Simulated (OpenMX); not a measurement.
# GaP (P6_3mc) in OpenMX: reference runs

Reference runs on GaP: the cell as given.

Program: OpenMX 3.8.5. These are calculated values, not measurements. Logs are shortened: lines on timing, memory, paths and dates and some standing lists are left out, and cuts for length are marked.

## Step 1: Starting point

Symmetry: P6_3mc, No. 186, hexagonal system. Conventional cell: a = 3.842 Å, b = 3.842 Å, c = 6.333 Å, α = 90.00°, β = 90.00°, γ = 120.00°. Ga (site symmetry 3m) is surrounded by 4 P at 2.36 to 2.37 Å. P (site symmetry 3m) is surrounded by 4 Ga at 2.36 to 2.37 Å.

Measurements of this composition are mostly on another form, of space group No. 216.

## Step 2: Single point, PBE

GaP.dat

```
System.CurrrentDirectory             ./
System.Name                          GaP
DATA.PATH                            ./DFT_DATA13
level.of.stdout                      1
level.of.fileout                     0
Species.Number                       2
<Definition.of.Atomic.Species
  Ga  Ga7.0-s3p2d2           Ga_PBE13
  P   P7.0-s2p2d1f1          P_PBE13
Definition.of.Atomic.Species>

Atoms.Number                         4
Atoms.SpeciesAndCoordinates.Unit     FRAC
<Atoms.SpeciesAndCoordinates
    1  Ga    0.3333333333    0.6666666667    0.0000544900   6.500  6.500
    2  Ga    0.6666666667    0.3333333333    0.5000544900   6.500  6.500
    3  P     0.3333333333    0.6666666667    0.3739455100   2.500  2.500
    4  P     0.6666666667    0.3333333333    0.8739455100   2.500  2.500
Atoms.SpeciesAndCoordinates>

Atoms.UnitVectors.Unit               Ang
<Atoms.UnitVectors
     3.8417188846    0.0000000000    0.0000000000
    -1.9208594423    3.3270261483    0.0000000000
     0.0000000000    0.0000000000    6.3329327300
Atoms.UnitVectors>

scf.XcType                           GGA-PBE
scf.SpinPolarization                 off
scf.ElectronicTemperature            580.226
scf.energycutoff                     500.0
scf.maxIter                          100
scf.EigenvalueSolver                 band
scf.Kgrid                            9 9 5
scf.Mixing.Type                      rmm-diisk
scf.Init.Mixing.Weight               0.05
scf.Min.Mixing.Weight                0.001
scf.Max.Mixing.Weight                0.3
scf.Mixing.History                   25
scf.Mixing.StartPulay                8
scf.criterion                        1.0e-8
scf.stress.tensor                    on
MD.Type                              nomd
```

Potentials or basis: OpenMX 2013 PBE set, Ga7.0-s3p2d2, P7.0-s2p2d1f1, grid cutoff 500 Ry.

Command:

```sh
> openmx GaP.dat -nt 1 > GaP.std
```

GaP.out:

```text
Required cutoff energy (Ryd) for 3D-grids = 500.0000
      Used cutoff energy (Ryd) for 3D-grids = 505.6089, 505.6089, 486.2402
  Num. of grids of a-, b-, and c-axes = 45, 45, 84

  Num.Grid1.    45
  Num.Grid2.    45
  Num.Grid3.    84

  Cell_Volume =    546.239596724461 (Bohr^3)
  GridVol     =      0.003211285107 (Bohr^3)
  Cell vectors (bohr) of the grid cell (gtv)
    gtv_a =  0.161328800379,  0.000000000000,  0.000000000000
    gtv_b = -0.080664400189,  0.139714839492,  0.000000000000
    gtv_c =  0.000000000000,  0.000000000000,  0.142470328141
    |gtv_a| =  0.161328800379
    |gtv_b| =  0.161328800380
    |gtv_c| =  0.142470328141

***********************************************************

***********************************************************
                  SCF history at MD= 1
***********************************************************

   SCF=   1  NormRD=  1.000000000000  Uele= -20.090589631862
   SCF=   2  NormRD=  1.255922729623  Uele= -20.160475271069
   SCF=   3  NormRD=  1.223056903919  Uele= -20.180576621266
   SCF=   4  NormRD=  0.745765956550  Uele= -20.481715188629
   SCF=   5  NormRD=  0.488572875598  Uele= -20.625006597509
   SCF=   6  NormRD=  0.336467366291  Uele= -20.690835446471
   SCF=   7  NormRD=  0.238331219872  Uele= -20.719077732784
   SCF=   8  NormRD=  0.171207123724  Uele= -20.729441649451
   SCF=   9  NormRD=  0.011150197760  Uele= -20.717257357460
   SCF=  10  NormRD=  0.003407948787  Uele= -20.713352271461
   SCF=  11  NormRD=  0.000269346675  Uele= -20.711247977041
   SCF=  12  NormRD=  0.000051887708  Uele= -20.711127333791
   SCF=  13  NormRD=  0.000007589401  Uele= -20.711116751279
   SCF=  14  NormRD=  0.000000270256  Uele= -20.711120497152
   SCF=  15  NormRD=  0.000000057980  Uele= -20.711120174432
   SCF=  16  NormRD=  0.000000017100  Uele= -20.711120175248

***********************************************************
        Total energy (Hartree) at MD = 1
***********************************************************

  Uele.        -20.711120175248

  Ukin.        178.085035804993
  UH0.       -1591.472203105732
  UH1.           0.022779296547
  Una.         -43.862074921387
  Unl.        -121.038080184902
  Uxc0.        -17.864889652960
  Uxc1.        -17.864889652960
  Ucore.      1446.542585731865
  Uhub.          0.000000000000
  Ucs.           0.000000000000
  Uzs.           0.000000000000
  Uzo.           0.000000000000
  Uef.           0.000000000000
  UvdW           0.000000000000
  Utot.       -167.451736684536

  Note:

  Utot = Ukin+UH0+UH1+Una+Unl+Uxc0+Uxc1+Ucore+Uhub+Ucs+Uzs+Uzo+Uef+UvdW

  Uene:   band energy
  Ukin:   kinetic energy
  UH0:    electric part of screened Coulomb energy
  UH1:    difference electron-electron Coulomb energy
  Una:    neutral atom potential energy
  Unl:    non-local potential energy
  Uxc0:   exchange-correlation energy for alpha spin
  Uxc1:   exchange-correlation energy for beta spin
  Ucore:  core-core Coulomb energy
  Uhub:   LDA+U energy
  Ucs:    constraint energy for spin orientation
  Uzs:    Zeeman term for spin magnetic moment
  Uzo:    Zeeman term for orbital magnetic moment
  Uef:    electric energy by electric field
  UvdW:   semi-empirical vdW energy

  (see also PRB 72, 045121(2005) for the energy contributions)

  Chemical potential (Hartree)      -0.161166079342

***********************************************************
           Eigenvalues (Hartree) of SCF KS-eq.
***********************************************************

   Chemical Potential (Hatree) =  -0.16116607934237
   Number of States            =  35.99999999999999
   Eigenvalues
              Up-spin           Down-spin

   kloop=0
   k1=  -0.44444 k2=  -0.44445 k3=  -0.40000

    1   -0.73692678523655  -0.73692678523655
    2   -0.73666538811554  -0.73666538811554
    3   -0.73230410433921  -0.73230410433921
    4   -0.73208686297367  -0.73208686297367
    5   -0.73204289734617  -0.73204289734617
    6   -0.73176205050539  -0.73176205050539
[... 45 lines left out ...]
   23   -0.00545757043356  -0.00545757043356
   24    0.07214213766646   0.07214213766646
   [... 54 higher levels ...]

   [... 200 further k-points ...]

   kloop=202
   k1=   0.00000 k2=  -0.00000 k3=   0.00000

    1   -0.73614608044289  -0.73614608044289
    2   -0.73338289759865  -0.73338289759865
    3   -0.73331407310067  -0.73331407310067
    4   -0.73321190944440  -0.73321190944440
    5   -0.73294687344851  -0.73294687344851
    6   -0.73282896917171  -0.73282896917171
[... 16 lines left out ...]
   23   -0.03844207462605  -0.03844207462605
   24    0.01640219697250   0.01640219697250
   [... 54 higher levels ...]

***********************************************************
                   Mulliken populations
***********************************************************

  Total spin moment (muB)   0.000000000

                    Up spin      Down spin     Sum           Diff
      1   Ga      6.586527619  6.586527619  13.173055239   0.000000000
      2   Ga      6.586527619  6.586527619  13.173055239   0.000000000
      3    P      2.413472381  2.413472381   4.826944761   0.000000000
      4    P      2.413472381  2.413472381   4.826944761   0.000000000

 Sum of MulP: up   =    18.00000 down          =    18.00000
              total=    36.00000 ideal(neutral)=    36.00000

  Decomposed Mulliken populations

    1   Ga          Up spin      Down spin     Sum           Diff
            multiple
  s           0    0.656915488  0.656915488   1.313830975   0.000000000
   sum over m      0.656915488  0.656915488   1.313830975   0.000000000
  s           1   -0.003494167 -0.003494167  -0.006988334   0.000000000
   sum over m     -0.003494167 -0.003494167  -0.006988334   0.000000000
  s           2    0.002689969  0.002689969   0.005379938   0.000000000
   sum over m      0.002689969  0.002689969   0.005379938   0.000000000
   sum over m+mul  0.656111289  0.656111289   1.312222578   0.000000000
  px          0    0.310893441  0.310893441   0.621786881   0.000000000
  py          0    0.311163160  0.311163160   0.622326320   0.000000000
  pz          0    0.306915517  0.306915517   0.613831034   0.000000000
   sum over m      0.928972118  0.928972118   1.857944235   0.000000000
  px          1    0.004671269  0.004671269   0.009342539   0.000000000
  py          1    0.004687914  0.004687914   0.009375828   0.000000000
  pz          1    0.006744070  0.006744070   0.013488140   0.000000000
   sum over m      0.016103253  0.016103253   0.032206507   0.000000000
   sum over m+mul  0.945075371  0.945075371   1.890150742   0.000000000
  d3z^2-r^2   0    0.996251437  0.996251437   1.992502874   0.000000000
  dx^2-y^2    0    0.996583425  0.996583425   1.993166850   0.000000000
  dxy         0    0.996612952  0.996612952   1.993225904   0.000000000
[... 48 lines left out ...]
   sum over m     -0.030163435 -0.030163435  -0.060326870   0.000000000
   sum over m+mul  0.760339875  0.760339875   1.520679750   0.000000000
  px          0    0.572193500  0.572193500   1.144386999   0.000000000
  py          0    0.572145327  0.572145327   1.144290655   0.000000000
  pz          0    0.563547917  0.563547917   1.127095835   0.000000000
   sum over m      1.707886744  1.707886744   3.415773488   0.000000000
  px          1   -0.018160872 -0.018160872  -0.036321743   0.000000000
  py          1   -0.018191612 -0.018191612  -0.036383225   0.000000000
  pz          1   -0.018832411 -0.018832411  -0.037664823   0.000000000
   sum over m     -0.055184896 -0.055184896  -0.110369791   0.000000000
   sum over m+mul  1.652701849  1.652701849   3.305403697   0.000000000
  d3z^2-r^2   0    0.025534817  0.025534817   0.051069634   0.000000000
  dx^2-y^2    0    0.019923709  0.019923709   0.039847418   0.000000000
  dxy         0    0.019918438  0.019918438   0.039836876   0.000000000
  dxz         0    0.016066449  0.016066449   0.032132898   0.000000000
  dyz         0    0.016063126  0.016063126   0.032126252   0.000000000
   sum over m      0.097506539  0.097506539   0.195013077   0.000000000
   sum over m+mul  0.097506539  0.097506539   0.195013077   0.000000000
  f5z^2-3r^2  0   -0.008350518 -0.008350518  -0.016701036   0.000000000
  f5xz^2-xr^2 0   -0.022554199 -0.022554199  -0.045108398   0.000000000
  f5yz^2-yr^2 0   -0.022564377 -0.022564377  -0.045128755   0.000000000
  fzx^2-zy^2  0   -0.004387345 -0.004387345  -0.008774691   0.000000000
  fxyz        0   -0.004394639 -0.004394639  -0.008789277   0.000000000
  fx^3-3*xy^2 0   -0.031445050 -0.031445050  -0.062890100   0.000000000
  f3yx^2-y^3  0   -0.003379753 -0.003379753  -0.006759507   0.000000000
   sum over m     -0.097075882 -0.097075882  -0.194151764   0.000000000
   sum over m+mul -0.097075882 -0.097075882  -0.194151764   0.000000000

    4    P          Up spin      Down spin     Sum           Diff
            multiple
  s           0    0.790503310  0.790503310   1.581006620   0.000000000
   sum over m      0.790503310  0.790503310   1.581006620   0.000000000
  s           1   -0.030163435 -0.030163435  -0.060326870   0.000000000
   sum over m     -0.030163435 -0.030163435  -0.060326870   0.000000000
   sum over m+mul  0.760339875  0.760339875   1.520679750   0.000000000
  px          0    0.572193499  0.572193499   1.144386999   0.000000000
  py          0    0.572145327  0.572145327   1.144290655   0.000000000
  pz          0    0.563547917  0.563547917   1.127095835   0.000000000
   sum over m      1.707886744  1.707886744   3.415773488   0.000000000
  px          1   -0.018160871 -0.018160871  -0.036321743   0.000000000
  py          1   -0.018191613 -0.018191613  -0.036383225   0.000000000
  pz          1   -0.018832411 -0.018832411  -0.037664823   0.000000000
   sum over m     -0.055184896 -0.055184896  -0.110369791   0.000000000
   sum over m+mul  1.652701849  1.652701849   3.305403697   0.000000000
  d3z^2-r^2   0    0.025534817  0.025534817   0.051069634   0.000000000
  dx^2-y^2    0    0.019923709  0.019923709   0.039847418   0.000000000
  dxy         0    0.019918438  0.019918438   0.039836876   0.000000000
  dxz         0    0.016066449  0.016066449   0.032132898   0.000000000
  dyz         0    0.016063126  0.016063126   0.032126252   0.000000000
   sum over m      0.097506539  0.097506539   0.195013077   0.000000000
   sum over m+mul  0.097506539  0.097506539   0.195013077   0.000000000
  f5z^2-3r^2  0   -0.008350518 -0.008350518  -0.016701036   0.000000000
  f5xz^2-xr^2 0   -0.022554200 -0.022554200  -0.045108399   0.000000000
  f5yz^2-yr^2 0   -0.022564377 -0.022564377  -0.045128754   0.000000000
  fzx^2-zy^2  0   -0.004387345 -0.004387345  -0.008774691   0.000000000
  fxyz        0   -0.004394639 -0.004394639  -0.008789278   0.000000000
  fx^3-3*xy^2 0   -0.031445050 -0.031445050  -0.062890100   0.000000000
  f3yx^2-y^3  0   -0.003379753 -0.003379753  -0.006759507   0.000000000
   sum over m     -0.097075882 -0.097075882  -0.194151764   0.000000000
   sum over m+mul -0.097075882 -0.097075882  -0.194151764   0.000000000

***********************************************************
       xyz-coordinates (Ang) and forces (Hartree/Bohr)
***********************************************************

<coordinates.forces
  4
    1    Ga    -0.00000   2.21802   0.00035  -0.000144708593  0.000041889627 -0.000143920305
    2    Ga     1.92086   1.10901   3.16681   0.000144709773 -0.000041890366 -0.000143920336
    3     P    -0.00000   2.21802   2.36817  -0.000120885747  0.000029362264  0.000043603813
    4     P     1.92086   1.10901   5.53464   0.000120884566 -0.000029361524  0.000043603855
coordinates.forces>

***********************************************************
       Fractional coordinates of the final structure
***********************************************************

     1     Ga     0.33333333330000   0.66666666670000   0.00005449000000
     2     Ga     0.66666666670000   0.33333333330000   0.50005449000000
     3      P     0.33333333330000   0.66666666670000   0.37394551000000
     4      P     0.66666666670000   0.33333333330000   0.87394551000000
```

Wall time 2.7 min (1 thread of AMD EPYC 9R45 (Zen 5), shared host); peak memory 1.3 GiB.

What came out:

```
Free energy            : -4556.5939 eV
Pressure               : 4.2 GPa
Largest force          : 0.011 eV/Å
Band gap on the k mesh : 1.42 eV, direct
```

Forces in eV/Å, atoms in the order of the input:
```
Ga  -0.007  0.002 -0.007
Ga   0.007 -0.002 -0.007
P   -0.006  0.002  0.002
P    0.006 -0.002  0.002
```

Caveat: an odd mesh through Γ misses points on the zone boundary, where band edges often lie; the basis of atomic orbitals isn't converged, which shifts pressures, moduli and gaps.
